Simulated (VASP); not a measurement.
Here is a VASP 6.6.1 calculation.

Contents of INCAR:

```
SYSTEM = HfSeS
  PREC = Accurate
  ENCUT = 520
  EDIFF = 1E-6
  ISMEAR = 0
  SIGMA = 0.02
  LREAL = .FALSE.
  LASPH = .TRUE.
  NELM = 100
  ALGO = Normal
  ISIF = 2
  LWAVE = .FALSE.
  LCHARG = .TRUE.
  GGA = PE
  LELF = .TRUE.
  LVHAR = .TRUE.
  NBANDS = 18
```

File KPOINTS:

```
Automatic mesh
0
G
  9 9 4
  0 0 0
```

POSCAR

```
HfSeS
1.0
    3.7109135923      0.0000000000      0.0000000000
   -1.8554567961      3.2137454422      0.0000000000
    0.0000000000      0.0000000000      6.8793451683
Hf Se S
1 1 1
Direct
    0.6666666667      0.3333333333      0.9885323798
    0.0000000000      0.0000000000      0.2251473838
    0.3333333333      0.6666666667      0.7863202364
```

Potentials or basis: VASP PAW PBE potentials, release 64 (Hf_pv, Se, S).

Run with:

```bash
$ cat potpaw_PBE.64/Hf_pv/POTCAR potpaw_PBE.64/Se/POTCAR potpaw_PBE.64/S/POTCAR > POTCAR
$ mpirun -np 1 vasp_std > vasp.out
```

(1) Predict the pressure.

(2) Estimate the band gap on the k mesh.

(3) Predict the largest force.

## Answers

(1) -0.3 GPa.

(2) 0.80 eV, indirect (least direct gap 1.63 eV).

(3) 0.063 eV/Å.

Caveat: spin-orbit coupling is left out, which moves the levels of the heavy elements; an odd mesh through Γ misses points on the zone boundary, where band edges often lie; this functional lacks dispersion, which binds the layers, so the pressure and a relaxed spacing across them are unreliable.

Timing: the PBE single point behind this (3 atoms in its input) took 29 s on one MPI rank of Intel Xeon 6975P-C (Granite Rapids). The host was shared, so the time is rough.
